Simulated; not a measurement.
Run on MnAu (P4/mmm) — parallel moments

These are results of DFT, PBE, all-electron LAPW, scalar-relativistic, not measurements.

Command: `dft run input.yaml --threads 2 --pin off --max-ram 6144MiB --backend cpu --events-out ev --progress --plain --runs-dir out`

```yaml
crystal:
  lattice:
    - [3.188725, -3.188725, 0.0]
    - [3.188725, 3.188725, 0.0]
    - [3.188725, 0.0, 3.309863]
  atoms:
    - { symbol: Mn, position: [0.75, 0.25, 0.5], spin: 4.0 }
    - { symbol: Mn, position: [0.25, 0.75, 0.5], spin: 4.0 }
    - { symbol: Au, position: [0.0, 0.0, 0.0] }
    - { symbol: Au, position: [0.5, 0.5, 0.0] }
magnetization:
  spin_polarized: true
kpoints:
  mp_grid: { grid: [9, 9, 9] }
scf:
  occupations: { method: fermi_dirac, width: 0.03 }
  lower_state_search: "off"
hamiltonian:
  xc: pbe
  pseudopotentials: { kind: all_electron, lapw: { basis_error: 0.001 } }
output:
  forces: true
  stress: true
  eigenvalues: true
  populations: true
```

Output:

```
Mn: projections on atomic orbitals take those of the free atom 1s2 2s2 2p6 3s2 3p6 3d5 4s2, of charge +0.00 (hamiltonian.pseudopotentials.projection_atoms)
Au: projections on atomic orbitals take those of the free atom 1s2 2s2 2p6 3s2 3p6 3d10 4s2 4p6 4d10 4f14 5s2 5p6 5d10 6s1, of charge +0.00 (hamiltonian.pseudopotentials.projection_atoms)
LAPW: plane waves up to 8.067 Å⁻¹, error target 1.0e-3 eV per atom; small_component_spin mean_spin; Mn in spheres of 1.355 Å, 15 of its electrons in bands, Dirac shells []; Au in spheres of 1.442 Å, 43 of its electrons in bands, Dirac shells [] (how accurate: hamiltonian.pseudopotentials.lapw.basis_error, Limitations)
Engine: dft
Pseudopotentials: kind: all_electron
Pseudopotential: Mn, LAPW, valence charge 15, lapw/all_electron/scalar/gaussian/Mn, Koelling and Harmon's equation, gaussian nucleus
Pseudopotential: Au, LAPW, valence charge 43, lapw/all_electron/scalar/gaussian/Au, Koelling and Harmon's equation, gaussian nucleus
Functional definition: PBE
  parameter kappa = 0.804
  parameter beta = 0.06672455060314922
  exchange = pbe_x(kappa = kappa, mu = beta*pi^2/3)
  correlation = pbe_c(beta = beta)
Crystal: 4 atoms, lattice volume = 67.309 Å³
Basis set: ecut = 247.95868562031788 eV, 593 PW (Γ), exchange–correlation at level 2
Bands: 75, of which v1, the nominal top of the filled ones, is band 58 counted from 1 (57 counted from 0)
Symmetry: 32 space group operations
Space group: P4/mmm (ITA 123), of the structure as read, at distance tolerance 4.1e-5 Å
Magnetic group: BNS 123.339 (UNI 999), of the structure as read, at distance tolerance 4.1e-5 Å
k-points: 75 of 729
Non-local potential: Mn, projectors of the file, none
Non-local potential: Au, projectors of the file, none
Initial density: superposition of atomic densities (chi_scale 0.1, normalization cell, long waves kept (reshape's long-wave potential 0.00 eV rms))
Starting moments: Σ|m| = 8 μB on 2 of 4 sites
Initial wavefunctions: plane waves of lowest kinetic energy (no species holds an atomic orbital)
Functional: x = pbe(κ = 0.804, μ = 0.2195149727645171), c = pbe(β = 0.06672455060314922)
iter 1 solved again at ethr=5.05e-3 eV; its pass at ethr=1.00e-1 eV (dr2=5.86e0 eV) is discarded
SCF iter   1: F=—  HF=-1097508.923718 eV  |F-HF|=—  |Δ(HF+E_count)|=         —  Δρ=4.20e-2 (↑2.67e-2 ↓4.20e-2)  dr2=5.86e0  dr2_m=4.32e-2  M=7.578 μB ∫|m|=7.678 μB  β_m=0.30  ethr=5.05e-3  ⟨swp⟩=2.0  Hψ=70994  notcnv=0
preconditioner: auto → Kerker (q_TF=auto, 2.987 Å⁻¹)  [metal: Δε(μ)=0.002 eV  Ē_g=10.630 eV  σ=0.030 eV  W_gap=0.02  n_scr=26 (ndim 8)  ℏωp=27.2 eV  f_vac=0.000  D(μ)=6.15/eV (n_scr^D=64)]
spin=Collinear: Kerker preconditioning applied to the charge; magnetization (m = ρ↑ − ρ↓) channel mixes plain (no charge-response kernel on spin).
SCF iter   2: F=—  HF=-1097507.180721 eV  |F-HF|=—  |Δ(HF+E_count)|=    1.74e0  Δρ=1.87e-2 (↑1.05e-2 ↓1.87e-2)  dr2=8.38e-1  dr2_m=1.40e-2  M=8.068 μB ∫|m|=8.253 μB  β_m=1.00  ethr=5.05e-3  ⟨swp⟩=2.1  Hψ=32395  notcnv=0
iter 3 solved again at ethr=2.73e-5 eV; its pass at ethr=7.22e-4 eV (dr2=3.17e-2 eV) is discarded
SCF iter   3: F=—  HF=-1097506.020448 eV  |F-HF|=—  |Δ(HF+E_count)|=    1.16e0  Δρ=6.21e-3 (↑3.84e-3 ↓6.21e-3)  dr2=3.17e-2  dr2_m=6.65e-3  M=8.251 μB ∫|m|=8.516 μB  β_m=1.00  ethr=2.73e-5  ⟨swp⟩=2.0  Hψ=55526  notcnv=0
SCF iter   4: F=—  HF=-1097506.046710 eV  |F-HF|=—  |Δ(HF+E_count)|=         —  Δρ=3.48e-3 (↑2.96e-3 ↓3.48e-3)  dr2=2.45e-2  dr2_m=5.96e-4  M=8.308 μB ∫|m|=8.596 μB  β_m=1.00  ethr=2.73e-5  ⟨swp⟩=2.0  Hψ=32461  notcnv=0
the basis was enlarged: its passes take 1003.2 KiB over the memory plan, 2 of 2 planned eigensolver slots
SCF iter   5: F=—  HF=-1097506.050736 eV  |F-HF|=—  |Δ(HF+E_count)|=   4.03e-3  Δρ=1.72e-3 (↑1.39e-3 ↓1.72e-3)  dr2=5.67e-3  dr2_m=1.02e-4  M=8.325 μB ∫|m|=8.626 μB  β_m=0.30  ethr=2.12e-5  ⟨swp⟩=2.0  Hψ=32701  notcnv=0
Mixer restart at iter 5: flushing history
spin-set hold released at iteration 5 (site moments contracting): the magnetisation degrees of freedom join the quasi-Newton model from the next iteration; the mixer history was flushed
SCF iter   6: F=—  HF=-1097506.050171 eV  |F-HF|=—  |Δ(HF+E_count)|=   5.65e-4  Δρ=1.30e-3 (↑1.25e-3 ↓1.30e-3)  dr2=4.99e-3  dr2_m=4.86e-5  M=8.327 μB ∫|m|=8.626 μB  β_m=0.34  ethr=4.88e-6  ⟨swp⟩=2.0  Hψ=31629  notcnv=0
SCF iter   7: F=—  HF=-1097506.050376 eV  |F-HF|=—  |Δ(HF+E_count)|=   2.05e-4  Δρ=1.09e-3 (↑9.95e-4 ↓1.09e-3)  dr2=2.97e-3  dr2_m=3.09e-5  M=8.328 μB ∫|m|=8.629 μB  β_m=0.43  ethr=4.30e-6  ⟨swp⟩=2.0  Hψ=30190  notcnv=0
SCF iter   8: F=—  HF=-1097506.051172 eV  |F-HF|=—  |Δ(HF+E_count)|=   7.96e-4  Δρ=5.43e-4 (↑5.41e-4 ↓5.43e-4)  dr2=1.13e-3  dr2_m=1.55e-6  M=8.330 μB ∫|m|=8.632 μB  β_m=0.52  ethr=2.56e-6  ⟨swp⟩=2.0  Hψ=30584  notcnv=0
SCF iter   9: F=—  HF=-1097506.051222 eV  |F-HF|=—  |Δ(HF+E_count)|=   5.02e-5  Δρ=2.19e-4 (↑2.19e-4 ↓2.19e-4)  dr2=2.12e-4  dr2_m=5.91e-8  M=8.331 μB ∫|m|=8.635 μB  β_m=0.56  ethr=9.78e-7  ⟨swp⟩=2.0  Hψ=31327  notcnv=0
SCF iter  10: F=—  HF=-1097506.051221 eV  |F-HF|=—  |Δ(HF+E_count)|=   1.57e-6  Δρ=1.12e-4 (↑9.27e-5 ↓1.12e-4)  dr2=4.82e-5  dr2_m=3.77e-7  M=8.331 μB ∫|m|=8.635 μB  β_m=0.64  ethr=1.83e-7  ⟨swp⟩=2.0  Hψ=31628  notcnv=0
SCF iter  11: F=—  HF=-1097506.051215 eV  |F-HF|=—  |Δ(HF+E_count)|=   5.53e-6  Δρ=2.63e-5 (↑2.42e-5 ↓2.63e-5)  dr2=1.40e-6  dr2_m=5.66e-9  M=8.331 μB ∫|m|=8.635 μB  β_m=0.82  ethr=4.16e-8  ⟨swp⟩=2.0  Hψ=31628  notcnv=0
SCF iter  12: F=—  HF=-1097506.051216 eV  |F-HF|=—  |Δ(HF+E_count)|=   8.28e-7  Δρ=1.44e-5 (↑1.41e-5 ↓1.44e-5)  dr2=1.05e-6  dr2_m=4.40e-10  M=8.331 μB ∫|m|=8.635 μB  β_m=0.90  ethr=1.21e-9  ⟨swp⟩=2.5  Hψ=32297  notcnv=0
SCF iter  13: F=—  HF=-1097506.051216 eV  |F-HF|=—  |Δ(HF+E_count)|=   9.22e-8  Δρ=6.75e-6 (↑6.23e-6 ↓6.75e-6)  dr2=2.35e-7  dr2_m=1.96e-10  M=8.331 μB ∫|m|=8.635 μB  β_m=0.85  ethr=9.06e-10  ⟨swp⟩=2.1  Hψ=31638  notcnv=0
SCF iter  14: F=-1097506.051216 eV  HF=-1097506.051216 eV  |F-HF|=3.73e-9  |Δ(HF+E_count)|=   1.06e-7  Δρ=5.98e-7 (↑4.82e-7 ↓5.98e-7)  dr2=7.55e-10  dr2_m=7.16e-12  M=8.331 μB ∫|m|=8.635 μB  ethr=2.02e-10  ⟨swp⟩=2.0  Hψ=31628  notcnv=0
SCF 1 converged in 14 iterations: F = -1097506.051216 eV  dr2 = 7.55e-10
SCF converged after 14 iterations
Magnetization: 8.3311 μB (62.1656 up, 53.8344 down)
Absolute magnetization: 8.6347 μB (∫|ρ↑−ρ↓|)
Spin contamination: 0.2504 ħ² per cell (⟨S²⟩ above its minimum at these occupations)
Per-site moments (μB) at R_I (Å): [(4.03948823558162, 1.3546156476230167), (4.03948823558162, 1.3546156476230167), (0.07498320942129766, 1.442307947931157), (0.07498320942129766, 1.442307947931157)]
Free energy (F): -1097506.051216 eV
Harris-Foulkes:  -1097506.051216 eV  (|F-HF|=3.73e-9)
Internal energy: -1097506.045628 eV  (E = F + TS)
E sigma→0 (E₀):  -1097506.048422 eV
Entropy (-TS):   -0.005588 eV (-1.397 meV/atom)
Fermi energy:    19.464368 eV
--- Per-component energies (eV) ---
  E_band       = -8566.737843
  E_kinetic    = 1242897.757375
  E_xc         = -22678.967438
  E_electrostatic = -2317724.835564  (all electrons and nuclei)
  E_smearing   = -0.005588  (= −TS)
  E_closure    = 0.000000  (closes the sum)
  E_atoms      = -1097480.799201  (free atoms, spherical and without spin; not in F)
  Σ components = -1097506.051216   (vs F -1097506.051216, Δ=0.00e0)
  Basis errors (estimates in eV, not in F): energy 2.8e-4 per atom: plane waves 2.4e-4 (1.2e-4 summed), levels above the bands 5.7e-202, relativity 3.3e-8, radial functions 3.8e-5, core shells 1.3e-8; eigenvalues (radial functions only) 2.2e-6; not estimated: angular momenta, meshes, grids; target (lapw.basis_error) 1.0e-3; muffin-tin radii Mn 1.355 Å, Au 1.442 Å
--- Forces (eV/Å), atoms counted from 1 ---
  atom   1  Mn     0.00000000     0.00000000     0.00000000
  atom   2  Mn    -0.00000000    -0.00000000     0.00000000
  atom   3  Au     0.00000000     0.00000000     0.00000000
  atom   4  Au     0.00000000     0.00000000     0.00000000
  max |Σ_I F_I| component: 1.62e-27 eV/Å
--- Stress (GPa, compression-positive) ---
       -0.906504       0.000000       0.000000
        0.000000      -0.906504       0.000000
        0.000000       0.000000      -1.926146
  P = ⅓ Tr σ = -1.2464 GPa (-12.464 kbar)
--- Band table (eV; the first three rows and the last of 150) ---
  k-point 0 ↑: bands = ["-303.7963", "-303.7963", "-303.7963", "-303.7963", "-303.7909", "-303.7909", "-303.7759", "-303.7759", "-303.7727", "-303.7727", "-86.5053", "-86.5034", "-62.0208", "-62.0166", "-59.5500", "-59.5500", "-59.5370", "-59.5369", "-59.5354", "-59.5354", "-59.5354", "-59.5354", "-59.5260", "-59.5259", "-59.5228", "-59.5228", "-59.5227", "-59.5227", "-37.9376", "-37.9376", "-37.9 …
  k-point 1 ↑: bands = ["-303.7963", "-303.7963", "-303.7963", "-303.7963", "-303.7909", "-303.7909", "-303.7759", "-303.7759", "-303.7727", "-303.7727", "-86.5052", "-86.5034", "-62.0207", "-62.0167", "-59.5500", "-59.5500", "-59.5370", "-59.5369", "-59.5354", "-59.5354", "-59.5354", "-59.5354", "-59.5260", "-59.5259", "-59.5228", "-59.5228", "-59.5227", "-59.5227", "-37.9379", "-37.9379", "-37.9 …
  k-point 2 ↑: bands = ["-303.7963", "-303.7963", "-303.7963", "-303.7963", "-303.7909", "-303.7909", "-303.7759", "-303.7759", "-303.7727", "-303.7727", "-86.5051", "-86.5035", "-62.0204", "-62.0170", "-59.5500", "-59.5500", "-59.5370", "-59.5369", "-59.5354", "-59.5354", "-59.5354", "-59.5354", "-59.5260", "-59.5259", "-59.5228", "-59.5228", "-59.5227", "-59.5227", "-37.9387", "-37.9387", "-37.9 …
  k-point 74 ↓: bands = ["-303.7828", "-303.7828", "-303.7828", "-303.7828", "-303.7775", "-303.7775", "-303.7642", "-303.7642", "-303.7612", "-303.7612", "-86.4131", "-86.4126", "-59.5293", "-59.5293", "-59.5178", "-59.5178", "-59.5163", "-59.5163", "-59.5163", "-59.5163", "-59.5080", "-59.5079", "-59.5051", "-59.5050", "-59.5049", "-59.5049", "-57.7291", "-57.7279", "-37.8358", "-37.8358", "-37. …
--- Löwdin populations: 4 sites ---
  site symbol       q [e]    m [muB]
     0     Mn     24.5702     4.1677
     1     Mn     24.5702     4.1677
     2     Au     78.9685     0.0678
     3     Au     78.9685     0.0678
  spilling = 0.004436 (of n_electrons = 208.000000)
```

populations.tsv:

```
# site	symbol	l	j	q_up	q_dn
# orbitals = lowdin
# n_electrons = 208.000000
# spilling = 0.004436
# projection_atom_Mn: 1s2 2s2 2p6 3s2 3p6 3d5 4s2
# projection_atom_Au: 1s2 2s2 2p6 3s2 3p6 3d10 4s2 4p6 4d10 4f14 5s2 5p6 5d10 6s1
0	Mn	0_1S	-	0.999998	0.999998
0	Mn	0_2S	-	0.999862	0.999879
0	Mn	0_3S	-	0.996348	0.996907
0	Mn	0_4S	-	0.511910	0.480543
0	Mn	1_2P	-	2.999997	2.999997
0	Mn	1_3P	-	2.999729	2.999506
0	Mn	2_3D	-	4.861094	0.724404
1	Mn	0_1S	-	0.999998	0.999998
1	Mn	0_2S	-	0.999862	0.999879
1	Mn	0_3S	-	0.996348	0.996907
1	Mn	0_4S	-	0.511910	0.480543
1	Mn	1_2P	-	2.999997	2.999997
1	Mn	1_3P	-	2.999729	2.999506
1	Mn	2_3D	-	4.861094	0.724404
2	Au	0_1S	-	1.000000	1.000000
2	Au	0_2S	-	0.999997	0.999997
2	Au	0_3S	-	0.999965	0.999962
2	Au	0_4S	-	0.999662	0.999625
2	Au	0_5S	-	0.995278	0.994744
2	Au	0_6S	-	0.613485	0.677381
2	Au	1_2P	-	3.000000	3.000000
2	Au	1_3P	-	3.000000	3.000000
2	Au	1_4P	-	2.999992	2.999984
2	Au	1_5P	-	2.999077	2.998247
2	Au	2_3D	-	5.000000	5.000000
2	Au	2_4D	-	4.999998	4.999997
2	Au	2_5D	-	4.910724	4.780424
2	Au	3_4F	-	6.999998	6.999995
3	Au	0_1S	-	1.000000	1.000000
3	Au	0_2S	-	0.999997	0.999997
3	Au	0_3S	-	0.999965	0.999962
3	Au	0_4S	-	0.999662	0.999625
3	Au	0_5S	-	0.995278	0.994744
3	Au	0_6S	-	0.613485	0.677381
3	Au	1_2P	-	3.000000	3.000000
3	Au	1_3P	-	3.000000	3.000000
3	Au	1_4P	-	2.999992	2.999984
3	Au	1_5P	-	2.999077	2.998247
3	Au	2_3D	-	5.000000	5.000000
[...]
```

Site moments (μB): Mn1 4.04, Mn2 4.04, Au3 0.07, Au4 0.07. Cell moment 8.33 μB.

The magnetic group in the log treats spin as a scalar label, without spin–orbit coupling.

The runs typed with the search for lower states off end where their start leads. Spin–orbit coupling is left out although heavy atoms are present. The magnetic state is the one that this cell and start allow. It needn't be the compound's measured order, which may need a larger cell or be absent.

It took 68 s on 2 threads of Intel(R) Xeon(R) 6975P-C (Granite Rapids) (shared host), peak memory 1.6 GiB.
